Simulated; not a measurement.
YGe2Ru2 (I4/mmm)

All numbers below come from DFT PBE, scalar-relativistic, plane waves, PAW.

Settings: cutoff 420 eV, Γ-centred mesh 12×12×12 on the computed 5-atom cell, Gaussian smearing of 0.10 eV; no spin polarisation.

The structure is relaxed at this level of theory with its symmetry kept. Whether it is the stable form of this composition wasn't checked.

Space group I4/mmm (No. 139). a = 4.262 Å, b = 4.262 Å, c = 9.892 Å, α = 90.00°, β = 90.00°, γ = 90.00°
```
atom site symmetry x y z
   Y    2a     4/mmm  0.0000  0.0000  0.0000
  Ge    4e       4mm  0.0000  0.0000  0.3697
  Ru    4d      -4m2  0.0000  0.5000  0.2500
```

Problem. Formation energy from the elements' standard states (uncorrected)?

Solution. -0.636 eV/atom.

Problem. Density of states at the Fermi level?

Solution. 2.58 states/eV per cell.

Problem. Löwdin character within 0.5 eV of the Fermi level?

Solution. Ru 4d 57 %, Y 4d 22 %, Ge 4p 12 %.

Problem. Bader charges (e)?

Solution. Y (1 in the cell) 1.71, Ge (2 in the cell) -0.21, Ru (2 in the cell) -0.65.

Cost: 4 timed runs behind this (inputs of 2 to 5 atoms) took 1.4 s to 6.8 min of wall time each, on 1 to 4 threads of Intel Xeon at 2.5 GHz (Skylake/Cascade Lake), where recorded. Among them: PBE single point, 6.8 min on one thread. Some hosts were shared, and the program was a development build.
